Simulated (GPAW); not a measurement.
# SnPt (P6_3/mmc) in GPAW: reference runs

Aim: a first look at SnPt with PBEsol, on the cell as given.

Everything below comes from runs of GPAW 26.7.0. Logs are shortened: lines on timing, memory, paths and dates and some standing lists are left out, and cuts for length are marked. The log counts tension as positive stress, the text compression.

## Step 1: The crystal as given

Symmetry: P6_3/mmc, No. 194, hexagonal system. The conventional cell has a = 4.101 Å, b = 4.101 Å, c = 5.441 Å, α = 90.00°, β = 90.00°, γ = 120.00°. Pt (site symmetry -3m) has 2 Pt at 2.72 Å and 6 Sn at 2.73 Å as nearest neighbours. Sn (site symmetry -6m2) is surrounded by 6 Pt at 2.73 Å.

## Step 2: Single point, PBEsol

The input, run.py:

```python
from ase import Atoms
from ase.dft.bandgap import bandgap
from ase.io import write
from ase.units import Bohr, GPa
from gpaw import GPAW, PW, setup_paths
from gpaw.elf import elf_from_dft_calculation

setup_paths.insert(0, '.')

atoms = Atoms(['Pt', 'Pt', 'Sn', 'Sn'],
              cell=[[4.1014, 0.0, 0.0],
                    [-2.0507, 3.5519165911, 0.0],
                    [0.0, 0.0, 5.4405]],
              scaled_positions=[[0.0, 0.0, 0.5],
                                [0.0, 0.0, 0.0],
                                [0.6666666667, 0.3333333333, 0.75],
                                [0.3333333333, 0.6666666667, 0.25]],
              pbc=True)

calc = GPAW(mode=PW(600),
            xc='PBEsol',
            kpts={'size': (8, 8, 5), 'gamma': True},
            occupations={'name': 'fermi-dirac', 'width': 0.05},
            nbands=49,
            convergence={'density': 1e-05, 'energy': 1e-05},
            maxiter=150,
            txt='gpaw.txt')
atoms.calc = calc
energy = atoms.get_potential_energy()
forces = atoms.get_forces()
stress = atoms.get_stress()
calc.write('gs.gpw')
write('result.traj', atoms)
print(f'Energy: {energy:.6f} eV')
print('Forces (eV/A):')
print(forces.round(4))
print('Stress (GPa):', (stress / GPa).round(3))
print('Fermi level:', round(calc.get_fermi_level(), 4), 'eV')
print(f'Gap: {bandgap(calc)[0]:.4f} eV, direct: {bandgap(calc, direct=True)[0]:.4f} eV')

# fields on the real-space grid
write('density.cube', atoms, data=calc.get_pseudo_density() * Bohr**3)
write('potential.cube', atoms, data=calc.get_electrostatic_potential())
write('elf.cube', atoms, data=elf_from_dft_calculation(calc).data)
```

Potentials or basis: PAW data sets generated in the run's folder for this functional, pw.

On the command line:

```sh
$ gpaw-setup -f PBEsol Pt Sn
$ OMP_NUM_THREADS=1 python run.py
```

gpaw.txt:

```text
__  _  _
 | _ |_)|_||  |
 |__||  | ||/\| - 26.7.0

Input parameters:
  mode=PW(ecut=600.0),
  convergence={'density': 1e-05, 'energy': 1e-05},
  kpts=MonkhorstPack(size=(8, 8, 5), gamma=True),
  maxiter=150,
  nbands=49,
  occupations=Occupations(name='fermi-dirac', width=0.05),
  xc=XC(name='PBEsol')

Diagonalizing LCAO Hamiltonian
Converting LCAO to pw mode

             Sn

       PtSn

       Pt

Atoms  # Å, Bohr magnetons
|   | symbol |         x |        y |        z |    initial magnetic moments |
|---|--------|-----------|----------|----------|-----------------------------|
| 0 |     Pt |  0.000000 | 0.000000 | 2.720250 | ( 0.0000,  0.0000,  0.0000) |
| 1 |     Pt |  0.000000 | 0.000000 | 0.000000 | ( 0.0000,  0.0000,  0.0000) |
| 2 |     Sn |  2.050700 | 1.183972 | 4.080375 | ( 0.0000,  0.0000,  0.0000) |
| 3 |     Sn | -0.000000 | 2.367944 | 1.360125 | ( 0.0000,  0.0000,  0.0000) |

Unit cell  # Å
| periodic |         x |        y |        z |  lengths |     angles |
|----------|-----------|----------|----------|----------|------------|
|      yes |  4.101400 | 0.000000 | 0.000000 | 4.101400 |  90.000000 |
|      yes | -2.050700 | 3.551917 | 0.000000 | 4.101400 |  90.000000 |
|      yes |  0.000000 | 0.000000 | 5.440500 | 5.440500 | 120.000000 |

Number of symmetries: 12
Symmetry operations  # r_c * U_cc + t_c -> r_c
|    | kind |            matrix            |
|----|------|------------------------------|
|  0 |  σ   |  1, 1, 0,  0,-1, 0,  0, 0, 1 |
|  1 |  S6  |  1, 1, 0, -1, 0, 0,  0, 0,-1 |
|  2 |  E   |  1, 0, 0,  0, 1, 0,  0, 0, 1 |
|  3 |  C2  |  1, 0, 0, -1,-1, 0,  0, 0,-1 |
|  4 |  C2  |  0, 1, 0,  1, 0, 0,  0, 0,-1 |
|  5 |  C3  |  0, 1, 0, -1,-1, 0,  0, 0, 1 |
|  6 |  S6  |  0,-1, 0,  1, 1, 0,  0, 0,-1 |
|  7 |  σ   |  0,-1, 0, -1, 0, 0,  0, 0, 1 |
|  8 |  σ   | -1, 0, 0,  1, 1, 0,  0, 0, 1 |
|  9 |  i   | -1, 0, 0,  0,-1, 0,  0, 0,-1 |
| 10 |  C3  | -1,-1, 0,  1, 0, 0,  0, 0, 1 |
| 11 |  C2  | -1,-1, 0,  0, 1, 0,  0, 0,-1 |

BZ-sampling:
  Number of BZ points: 320
  Number of IBZ points: 40

  Monkhorst-Pack size: [8, 8, 5]
  Monkhorst-Pack shift: [0.0625, 0.0625, 0.0]

K-points  # in reciprocal-cell coordinates
|     |                                coordinates |     weight |
|-----|--------------------------------------------|------------|
|   0 | (  0.00000000,   0.00000000,   0.00000000) | 0.00312500 |
|   1 | (  0.00000000,   0.00000000,   0.20000000) | 0.00625000 |
|   2 | (  0.00000000,   0.00000000,   0.40000000) | 0.00625000 |
|   3 | (  0.12500000,   0.00000000,  -0.40000000) | 0.01875000 |
|   4 | (  0.12500000,   0.00000000,  -0.20000000) | 0.01875000 |
|   5 | (  0.12500000,   0.00000000,   0.00000000) | 0.01875000 |
|   6 | (  0.12500000,   0.00000000,   0.20000000) | 0.01875000 |
|   7 | (  0.12500000,   0.00000000,   0.40000000) | 0.01875000 |
|   8 | (  0.25000000,  -0.12500000,   0.00000000) | 0.01875000 |
|   9 | (  0.25000000,  -0.12500000,   0.20000000) | 0.03750000 |
| ... |                                            |            |
|  39 | (  0.50000000,   0.50000000,   0.40000000) | 0.01875000 |

Plane wave coefficients: 2666
Cutoff: 600.0 eV

Spin-components: 1 (collinear spins)
Bands:           49
Projectors:      24
Spin-degeneracy: 2
Datatype:        complex128

Parallelization:
  kpt:    1
  domain: 1
  band:   1

Density:
  Valence electrons: 60.0
  Components: 1
  Grid points: [24 24 32]
  Charge: 0.0  # |e|

Potential:
  Grid points: [24 24 32]

species:
  Pt:
    name:    Platinum
    Z:       78.0
    valence: 16
    core:    62
    charge:  0.0  # [|e|]
    compensation charges:
      type: gauss
      rc: 0.41  # [Å]
      lmax: 2
    cutoffs:
      filter: 2.26  # [Å]
      core: 2.26  # [Å]
    projectors
    | kind |    occ | energy [eV] | rcut [Å] |
    |------|--------|-------------|----------|
    |   6s |  1.000 |      -5.666 |    1.307 |
    |   5p |  6.000 |     -56.073 |    1.371 |
    |   6p |  0.000 |      -0.783 |    1.371 |
    |   5d |  9.000 |      -6.179 |    1.307 |
    |    s |        |      21.545 |    1.307 |
    |    d |        |      21.032 |    1.307 |

    Using partial waves for Pt as LCAO basis

  Sn:
    name:    Tin
    Z:       50.0
    valence: 14
    core:    36
    charge:  0.0  # [|e|]
    compensation charges:
      type: gauss
      rc: 0.38  # [Å]
      lmax: 2
    cutoffs:
      filter: 2.23  # [Å]
      core: 2.35  # [Å]
    projectors
    | kind |    occ | energy [eV] | rcut [Å] |
    |------|--------|-------------|----------|
    |   5s |  2.000 |     -10.584 |    1.201 |
    |   5p |  2.000 |      -3.711 |    1.270 |
    |   4d | 10.000 |     -25.798 |    1.185 |
    |    s |        |      16.628 |    1.201 |
    |    p |        |      23.501 |    1.270 |
    |    d |        |       1.413 |    1.185 |

    Using partial waves for Sn as LCAO basis

Reference energy: -1336342.988693  # eV

eigensolver:
  PPCG
  Converge bands: occupied
  niter=2

density mixing:
  MSR1-Mixer
  Pratt-step length: 0.05
  Maximum mixing coefficient: 0.75
  Old densities: 10
  SVD Regularization: 0.005
  Good broyden scale: 1.0
  Trust region scale: 1.0
  Backstep threshold: 4.0
  History deletion threshold: 6.0
  Fourier metric: weight=20.0, sigma=0.015

occupation numbers:
  Fermi-Dirac:
    width: 0.0500  # eV

poisson solver:
  ecut: 4800.0  # eV

xc functional:
  name: PBEsol with 2 nearest neighbor stencil

convergence criteria:
- Maximum integral of absolute [dens]ity change: 1e-05 electrons / valence electron
- Maximum [total energy] change in last 3 cyles: 1e-05 eV / valence electron
- Maximum integral of absolute [eigenst]ate change: 4e-08 eV^2 / valence electron
maximum number of iterations: 150

SCF iterations
|iter     | |      energy | eigst |  dens |
|---------|-|-------------|-------|-------|
|iter:   1| |  -26.661885 | +0.49 |       |
|iter:   2| |  -26.643744 | -1.58 | -1.32 |
|iter:   3| |  -26.585802 | -1.33 | -1.33 |
|iter:   4| |  -25.906181 | -2.03 | -1.48 |
|iter:   5| |  -25.907284 | -3.48 | -2.37 |
|iter:   6| |  -25.904167 | -4.05 | -2.55 |
|iter:   7| |  -25.904455 | -4.18 | -2.81 |
|iter:   8| |  -25.904590c| -5.11 | -3.49 |
|iter:   9| |  -25.904598c| -6.32 | -4.17 |
|iter:  10| |  -25.904599c| -7.22 | -4.70 |
|iter:  11| |  -25.904599c| -7.75c| -5.37c|

Converged in 11 steps
Energy contributions relative to reference atoms: (reference = -1336342.988693)

Energy contributions:
  Kinetic:           1.369041
  Coulomb:          -2.891428
  Zero:             -1.219705
  External:          0.000000
  Xc:              -23.158666
  Entropy:          -0.007683
  Spinorbit:         0.000000
  ----------------------------
  Free energy:     -25.908441
  Extrapolated:    -25.904599

dipole moment: (-14.059041, -24.350974, -18.649285)  # |e|*Ang

Fermi level: 9.581
Eigenvalues  # (at kpt = [0.000, 0.000, 0.000])
| band index |      eig [eV] | occ [0-2] |
|------------|---------------|-----------|
|          0 |       -43.711 |     2.000 |
|        ... |               |           |
|         20 |         4.176 |     2.000 |
|         21 |         4.176 |     2.000 |
|         22 |         5.352 |     2.000 |
|         23 |         5.352 |     2.000 |
|         24 |         6.296 |     2.000 |
|         25 |         6.296 |     2.000 |
[... 8 lines left out ...]
|         34 |        14.866 |     0.000 |
|         35 |        15.540 |     0.000 |
|        ... |               |           |
|         48 |        24.737 |     0.000 |

No gap
No difference between direct/indirect transitions

Forces  # eV/Ang
|        x |       y |        z |
|----------|---------|----------|
|  0.00000 | 0.00000 |  0.00000 |  # Pt   0
|  0.00000 | 0.00000 |  0.00000 |  # Pt   1
| -0.00000 | 0.00000 | -0.00015 |  # Sn   2
|  0.00000 | 0.00000 |  0.00015 |  # Sn   3

Stress tensor  # eV/Ang^3
|         x |         y |         z |
|-----------|-----------|-----------|
| -0.008243 |  0.000000 |  0.000000 |
|  0.000000 | -0.008243 |  0.000000 |
|  0.000000 |  0.000000 | -0.003553 |

# Writing to gs.gpw (mode='')
```

Wall time 1.7 min (1 thread of Arm Neoverse V2, shared host); peak memory 0.26 GiB.

Results:

```yaml
Free_energy: -25.9084 eV
Pressure: 1.1 GPa
Band_gap_on_the_k_mesh: none (metal or under the smearing width)
```

Stress tensor (GPa, compression positive):
```
1.32 0.00 0.00
0.00 1.32 0.00
0.00 0.00 0.57
```
